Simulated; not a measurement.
Runs of the program on MnSe. Symmetry: F-43m, No. 216, cubic system. Conventional cell: a = 5.820 Å, b = 5.820 Å, c = 5.820 Å, α = 90.00°, β = 90.00°, γ = 90.00°. Around Se (site symmetry -43m) lie 4 Mn at 2.52 Å. Mn (site symmetry -43m) has 4 Se at 2.52 Å as nearest neighbours.

```tsv
task	level	potentials or basis	spin	U	cell	cutoff (eV)	smearing	hubbard projectors	double counting	gap on the mesh (eV)	pressure (GPa)	moment (μB)
electron localisation function	RPBE+D4+U	PseudoDojo standard (PBE files)	collinear, random start	Mn d U = 2 eV	volume scaled by 0.8	1306	methfessel-paxton 0.1 eV	ortho-atomic (the default)	fll (the default)	none	23.1	4.84
electron localisation function	PBE+D3(BJ)+U	built-in PAW	collinear, ferromagnetic start	Mn d U = 3 eV	as given	420	fermi-dirac 0.1 eV	atomic	fll	0.64	(b)	5.00
density of states	LDA+U	built-in PAW	collinear, ferromagnetic start	Mn d U = 3.5 eV	as given	420	tetrahedron	ortho-atomic (the default)	fll	0.65	1.1	5.00
projected density of states	RPBE+U	PseudoDojo standard (PBE files)	collinear, random start	Mn d U = 7 eV	volume scaled by 0.88	1306	fermi-dirac 0.05 eV	all-electron-atomic	fll	(a)	27.0	5.00
```

Alike in all rows: k mesh 8 × 8 × 8.

Problem. Fill in the values left out.

Solution. (a) 1.09; (b) 4.1.

Caveats: the magnetic or orbital state may not be the lowest; a cell with one magnetic atom can't hold antiferromagnetic order, which such compounds often take; the potentials were made for another functional, which shifts forces and pressure (some runs); pairwise dispersion overbinds metals, which lowers pressure and volume (some runs); the PAW data sets come from PBE, with cores solved anew for the run's functional, which leaves a small shift of forces and pressure (some runs); with tetrahedron occupations forces and stress needn't match the slope of the energy (some runs).

A k mesh can miss the band edges, and the runs leave out spin-orbit coupling on Se.

A gap of «none» marks a metal or a gap under the smearing width.

Timing: 4 timed runs behind this (inputs of 2 atoms) needed 4.8 to 31 s of wall time each, on one thread of Intel Xeon 6975P-C (Granite Rapids). Launch command: `dft run input.yaml --threads 1 --pin off --max-ram 2560MiB --backend cpu --events-out ev --progress --plain --runs-dir out`. The hosts were shared, and the program was a development build.
